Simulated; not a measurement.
**Symmetry broken, then relaxed in GaAs**

Computed with an electronic-structure code, DFT PBE, scalar-relativistic, plane waves, PAW. The runs took a 420 eV cutoff, a Γ-centred 10×10×10 mesh and Gaussian smearing (0.03 eV). No spin polarisation. Energies are free energies at this smearing, counted from the undisturbed cell; pressure is positive in compression.

The undisturbed cell (relaxed at this level):

```xyz
2
Lattice="0.0000 2.8727 2.8727 2.8727 0.0000 2.8727 2.8727 2.8727 0.0000" Properties=species:S:1:pos:R:3 pbc="T T T"
Ga    0.0000    0.0000    0.0000
As    4.3090    4.3090    4.3090
```

The atoms are displaced (Å, in the unstrained cell):

| atom | ux | uy | uz |
| --- | --- | --- | --- |
| Ga1 | 0.031 | 0.038 | -0.008 |
| As2 | -0.031 | -0.038 | 0.008 |

Cell and atoms are then relaxed.

Does the relaxation return to the undisturbed structure?

Yes (up to a choice of domain or origin): same space group and volume, and an energy 0.0 meV/atom from it. The disturbance itself cost 21.9 meV/atom. The final space group reads F-43m (tolerance 0.05 Å) and the volume changes by -0.01 %.

Final structure:

```
CELL_PARAMETERS angstrom
0.00004 2.87260 2.87271
2.87266 0.00003 2.87272
2.87248 2.87244 0.00020
ATOMIC_POSITIONS crystal
Ga 0.00000 0.00000 0.99999
As 0.75000 0.75000 0.75001
```

The relaxation, step by step (energy from the first step; small jumps at an unchanged geometry come where the plane waves are selected anew for the new cell):

| step | ΔE (meV/atom) | largest force component (eV/Å) | pressure (GPa) |
| --- | --- | --- | --- |
| 1 | 0.0 | 0.669 | 0.31 |
| 2 | -19.1 | 0.067 | 0.21 |
| 3 | -21.9 | 0.011 | -0.01 |
| 4 | -21.9 | 0.000 | 0.00 |
| 5 | -21.9 | 0.000 | 0.00 |

Frames along the relaxation (Å, eV/Å):

```xyz
2
Lattice="0.000 2.873 2.873 2.873 0.000 2.873 2.873 2.873 0.000" Properties=species:S:1:pos:R:3:forces:R:3 pbc="T T T" step=1
Ga    0.031    0.038   -0.008   -0.550   -0.669    0.252
As    4.278    4.271    4.317    0.550    0.669   -0.252
2
Lattice="0.013 2.890 2.894 2.896 0.008 2.899 2.856 2.855 0.048" Properties=species:S:1:pos:R:3:forces:R:3 pbc="T T T" step=2
Ga   -0.002   -0.003    0.000   -0.059   -0.067    0.059
As    4.326    4.318    4.380    0.060    0.067   -0.059
2
Lattice="0.001 2.874 2.876 2.875 0.001 2.876 2.871 2.870 0.005" Properties=species:S:1:pos:R:3:forces:R:3 pbc="T T T" step=3
Ga    0.000    0.000    0.000   -0.010   -0.011    0.011
As    4.310    4.309    4.318    0.010    0.011   -0.011
2
Lattice="0.000 2.873 2.873 2.873 0.000 2.873 2.872 2.872 0.000" Properties=species:S:1:pos:R:3:forces:R:3 pbc="T T T" step=4
Ga    0.000    0.000    0.000    0.000    0.000    0.000
As    4.309    4.309    4.309    0.000    0.000    0.000
2
Lattice="0.000 2.873 2.873 2.873 0.000 2.873 2.872 2.872 0.000" Properties=species:S:1:pos:R:3:forces:R:3 pbc="T T T" step=5
Ga    0.000    0.000    0.000    0.000    0.000    0.000
As    4.309    4.309    4.309    0.000    0.000    0.000
```

Wall time of the runs with 2 atoms in the input, where recorded: PBE single point (2 runs), 2.2 to 15 s each; PBE cell relaxation, 94 s. They ran on one thread of Intel Xeon 6975P-C (Granite Rapids). Launch command: `dft run input.yaml --threads 1 --pin off --max-ram 2560MiB --backend cpu --events-out ev --progress --plain --runs-dir out`. This isn't a like-for-like benchmark. The hosts were shared, and the program was a development build.
